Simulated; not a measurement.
Yb: the effect of fixed moment

Crystal: Yb.

```
CELL_PARAMETERS angstrom
3.87990 0.00000 0.00000
-1.93995 3.36009 0.00000
0.00000 0.00000 6.38590
ATOMIC_POSITIONS crystal
Yb 0.66667 0.33333 0.75000
Yb 0.33333 0.66667 0.25000
```

This isn't the form of Yb at room conditions, which is fcc.

Alike in all runs:

| Quantity | Value |
| --- | --- |
| Program | unnamed code |
| Task | single point |
| Functional | PBEsol |
| Potentials or basis | built-in PAW |
| Cutoff | 420 eV (not typed: the program's choice for these potentials) |
| k mesh | 7 × 7 × 4 |
| Occupations | fermi-dirac, width 0.05 eV |

```csv
fixed moment,spin,starting moments,energy over the lowest run (meV/atom),pressure (GPa)
0,"collinear spin, program default start",-,0.0,-3.3
0.5,"collinear spin, ferromagnetic start","[0.25, 0.25] μB",10.5,-3.3
1,"collinear spin, ferromagnetic start","[0.5, 0.5] μB",58.6,-3.4
1.5,"collinear spin, ferromagnetic start","[0.75, 0.75] μB",125.5,-3.4
2,"collinear spin, ferromagnetic start","[1.0, 1.0] μB",207.4,-3.4
2.5,"collinear spin, ferromagnetic start","[1.25, 1.25] μB",311.0,-3.5
3,"collinear spin, ferromagnetic start","[1.5, 1.5] μB",437.5,-3.7
4,"collinear spin, ferromagnetic start","[2.0, 2.0] μB",?,?
```

Problem. What does the run with fixed moment 4 give?

Solution. Energy over the lowest run 830.6 meV/atom; pressure -3.9 GPa.

Worked out: A parabola through the other rows of the energy over the lowest run, of slope 359 meV/atom per unit of fixed moment there, extrapolates to 754.5 meV/atom, against the run's 830.6. A parabola through the other rows of the pressure, of slope -0.352 GPa per unit of fixed moment there, extrapolates to -4.0 GPa, against the run's -3.9.

Caveats: the total moment is fixed, so each spin has its own Fermi level; the PAW data sets come from PBE, with cores solved anew for the run's functional, which leaves a small shift of forces and pressure; the thresholds are loose for stress.

Time and hardware: 8 timed runs behind this (PBEsol single point; inputs of 2 atoms) needed 4.9 to 9 s of wall time each (median 6.7 s), on 2 threads of Intel Xeon Platinum 8259CL (Skylake/Cascade Lake). Launch command: `dft run input.yaml --threads 2 --pin off --max-ram 5632MiB --backend cpu --events-out ev --progress --plain --runs-dir out`. The hosts were shared, and the program was a development build.
